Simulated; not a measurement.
**Fixed-spin-moment curve of YCo3B2**

System: YCo3B2, an experimental structure (space group P6/mmm); the cell holds 6 atoms. Source: COD entry 1510627, which need not be the ambient phase.

```yaml
crystal:
  lattice:
    - [5.02100, 0.00000, 0.00000]
    - [-2.51050, 4.34831, 0.00000]
    - [0.00000, 0.00000, 3.02500]
  atoms:
    - { symbol: B, position: [0.33333, 0.66667, 0.00000] }
    - { symbol: B, position: [0.66667, 0.33333, 0.00000] }
    - { symbol: Co, position: [0.50000, 0.00000, 0.50000] }
    - { symbol: Co, position: [0.50000, 0.50000, 0.50000] }
    - { symbol: Co, position: [0.00000, 0.50000, 0.50000] }
    - { symbol: Y, position: [0.00000, 0.00000, 0.00000] }
```

Numbers behind element symbols give the atom's place in this list.

Method: DFT, PBE, PAW, plane waves, scalar-relativistic.

* Plane-wave cutoff: 420 eV
* k-point mesh: 5×5×8 (Γ-centred)
* Occupations: Fermi–Dirac smearing, 0.1 eV

Site moments are integrals over atomic spheres and don't add up to the total.

For a metal this mesh leaves errors of several meV/atom.

The total moment of the cell is held fixed (separate Fermi levels for the two spins), shared at the start among the Co atoms with one sign; no search for lower states follows. F is the free energy per cell, and F(lowest) that of the lowest run, the runs with a free moment included. A row is the solution that its start led to, not a proven minimum at that M. The run at M = 0 starts without moments and gives the spin-unpolarised solution; a state with cancelling moments wasn't tried, and may lie lower. The program warns that the SCF threshold is loose for stress, so pressures can be off by 0.1 GPa or more.

The run at M = 2.70 μB took 5.8 s on 2 threads of Arm Neoverse V2, on a shared host, peak memory 0.42 GiB.

```
fixed M (μB/cell)  F − F(lowest) (meV/cell)  moments of Co3 Co4 Co5 (μB)  pressure (GPa)
             0.00                         0               0.00 0.00 0.00            -2.1
             0.67                        32               0.22 0.22 0.22            -1.8
             1.35                       132               0.44 0.44 0.44            -1.0
             2.02                       302               0.64 0.64 0.64             0.3
             2.70                       545               0.85 0.85 0.85             2.1
             3.37                       839               1.04 1.04 1.04             4.1
             4.05                      1197               1.21 1.21 1.21             6.1
             4.72                      1601               1.36 1.36 1.36             8.2
             5.40                      2065               1.49 1.49 1.49            10.3
```

The lowest fixed-moment run is the one at M = 0.00 μB (0 meV). With the constraint released: “parallel moments scaled by 0.1, free total moment [Co3 0.30, Co4 0.30, Co5 0.30 μB]” ends at 0.00 μB, 0 meV; “parallel moments, free total moment [Co3 3.00, Co4 3.00, Co5 3.00 μB]” ends at 0.00 μB, 0 meV.
